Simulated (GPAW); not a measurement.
The system is TiAl.

```
CELL_PARAMETERS angstrom
2.86726 0.00000 0.00000
-1.43363 2.48312 0.00000
0.00000 0.00000 4.67808
ATOMIC_POSITIONS crystal
Ti 0.00000 0.00000 0.00000
Al 0.33333 0.66667 0.50000
```

The cell comes from a database or a generator and needn't be the stable form of this composition.

| Item | Value |
| --- | --- |
| Program | GPAW 26.7.0 |
| Task | relaxation of cell and atoms |
| Functional | PBEsol |
| Dispersion | D3 |
| Potentials or basis | PAW data sets generated in the run's folder for this functional |
| Cutoff | 600 eV |
| Basis | pw |
| k mesh | 9 × 9 × 5 |
| Occupations | fermi-dirac, width 0.05 eV |
| Spin | no spin polarisation |

At the start: pressure -6.4 GPa; volume 16.65 Å³/atom.

How do energy, volume and symmetry change on relaxing?

Over 7 steps the energy falls by 18.5 meV/atom and the volume is 15.68 Å³/atom (-5.8 %); space group P-6m2 (No. 187, to 0.05 Å).

The path:
```csv
step,energy change (eV),largest force (eV/Å),pressure (GPa),volume (Å³)
1,0.0000,0.0000,-6.36,33.31
2,-0.0155,0.0000,-4.99,32.84
3,-0.0354,0.0000,0.31,31.29
4,-0.0359,0.0000,-0.02,31.37
5,-0.0362,0.0000,-0.16,31.40
6,-0.0369,0.0000,-0.26,31.41
7,-0.0370,0.0000,-0.13,31.37
```

Final structure:
```cif
data_structure
_symmetry_space_group_name_H-M 'P 1'
_symmetry_Int_Tables_number 1
_cell_length_a 2.8029
_cell_length_b 2.8029
_cell_length_c 4.6103
_cell_angle_alpha 90.000
_cell_angle_beta 90.000
_cell_angle_gamma 120.000
_cell_volume 31.37
loop_
_atom_site_label
_atom_site_type_symbol
_atom_site_fract_x
_atom_site_fract_y
_atom_site_fract_z
_atom_site_occupancy
Ti1 Ti 0.00000 0.00000 0.00000 1
Al1 Al 0.33333 0.66667 0.50000 1
```

Caveat: the real-space grid changes only in steps as the cell moves; pairwise dispersion overbinds metals, which lowers pressure and volume.

Time and hardware: the PBEsol+D3 cell relaxation behind this (2 atoms in its input) took 70 s of wall time on one thread of Arm Neoverse V2. The host was shared, so the time is rough.
